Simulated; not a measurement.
MnCl2 (Scacchite):

```
Mn Cl
1.0
     1.84300    1.06406    5.82333
    -1.84300    1.06406    5.82333
     0.00000   -2.12811    5.82333
Mn Cl
1 2
Cartesian
  0.0000 0.0000 0.0000
  0.0000 0.0000 13.1025
  0.0000 0.0000 4.3675
```

Base run:

| Item | Value |
| --- | --- |
| Program | unnamed code |
| Functional | PBE |
| Potentials or basis | built-in PAW |
| Cutoff | 420 eV (not typed: the program's choice for these potentials) |
| k mesh | 7 × 7 × 7 |
| Occupations | fermi-dirac, width 0.05 eV |
| Spin | collinear spin, ferromagnetic start |
| Starting moments | [1.0, 0.0, 0.0] μB |
| Fixed moment | 1 μB |

Its results: pressure -6.7 GPa; site moments Mn +0.98; Cl -0.03 μB; largest force 1.230 eV/Å.

Problem. The run is repeated on the same cell with these changes: fixed moment from 1 μB to 5 μB; moments at the start from [1.0, 0.0, 0.0] to [5.0, 0.0, 0.0]. What comes out?

Solution. Pressure -0.6 GPa; site moments Mn +4.41; Cl +0.11 μB; largest force 0.531 eV/Å.

Caveats: the cell's inner coordinates are idealised or old, which leaves forces on the atoms; the total moment is fixed, so each spin has its own Fermi level; a cell with one magnetic atom can't hold antiferromagnetic order, which such compounds often take; the thresholds are loose for stress.

Of two timed runs behind this (PBE single point; inputs of 3 atoms), the shorter needed 5.2 s of wall time and the longer 5.3 s, on 2 threads of Arm Neoverse V2. Launch command: `dft run input.yaml --threads 2 --pin off --max-ram 5632MiB --backend cpu --events-out ev --progress --plain --runs-dir out`. The hosts were shared, and the program was a development build.
